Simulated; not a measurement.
Level of theory: DFT PBE, scalar-relativistic, plane waves, PAW. All cells share a 420 eV cutoff and Γ-centred k meshes spaced at most 0.3 Å⁻¹ (0.19 for metals, 2π included).

These are static lattice energies at zero pressure. The comparison covers the computed candidates alone. No dispersion correction is applied, so the spacing between layers, chains or molecules is poorly fixed, and with it the volume and density (MnCl2 R-3m, MnCl2 R3m). Compounds of this kind are mostly antiferromagnets with correlated d electrons. The runs began with parallel moments and used no Hubbard U, so such a phase can lie too high, and one that is known to be stable (NiO, say) can come out unstable. Magnetic atoms first started from parallel or listed moments, and other orders weren't tried. The functional can misorder magnetic and non-magnetic phases.

(1) Which is lower for MnCl₂, the 3R molybdenite or the cadmium chloride structure, and by how much?

## Answers

(1) The cadmium chloride structure, by 138 meV/atom. It takes 26.9 Å³/atom against 25.7.

Wall-clock times, where recorded: PBE relaxation (2 atoms), 20 s on one thread; PBE cell relaxation (3 runs, 3 to 20 atoms), 3 to 3.8 min each on 1 to 4 threads. They ran on Arm Neoverse V1 or Arm Neoverse V2 (where recorded). This isn't a like-for-like benchmark. Some hosts were shared, and the program was a development build.
